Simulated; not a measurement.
## YAs: what symmetry allows forces and stress to be

```xyz
2
Lattice="0.0532 2.7600 2.8298 2.9170 0.0000 2.8831 2.8638 2.7600 0.0532" Properties=species:S:1:pos:R:3 pbc="T T T"
Y     0.0294    0.0000   -0.0923
As    2.8876    2.7600    2.9753
```

Theory: DFT PBE, scalar-relativistic, plane waves, PAW.

Cutoff 420 eV; k points 12×12×12 on the computed 2-atom cell (Γ-centred); Gaussian smearing, width 0.10 eV; no spin polarisation.

This distorted cell has space group Cm, with 2 operations.

Problem. Without a calculation: in which directions can each atom feel a force?

Solution. A force must be left unchanged by every operation that keeps its atom in place, so it lies in the space that those operations leave fixed. Atoms that the group maps onto each other feel forces of one size.
```csv
atom,site symmetry,operations at the site,equivalent to atom,allowed force (Cartesian)
Y1,m,2,1,"in the plane normal to (0.00, 1.00, 0.00)"
As2,m,2,2,"in the plane normal to (0.00, 1.00, 0.00)"
```

That leaves 4 independent force components of 6, tied by 2 conditions that the forces sum to zero, so 2 remain. A relaxation in this cell that keeps the symmetry moves the atoms in these directions alone.

Problem. And the stress tensor?

Solution. It must be invariant under the point group, which leaves 4 independent components: yz, xy vanish.

Problem. Do the computed values obey this?

Solution. Yes. Forces (eV/Å):
```
Y1  -0.240  0.000  1.247
As2  0.240  0.000 -1.247
```

Stress (GPa, compression positive, xx yy zz yz xz xy): 5.81 14.00 12.40 0.00 -0.73 0.00. The program imposes the same operations on density, forces and stress, so this confirms the analysis and is no independent test of the calculation.

Run time: the PBE single point behind this (2 atoms in its input) took 45 s of wall time on one thread (processor not recorded). The program was a development build.
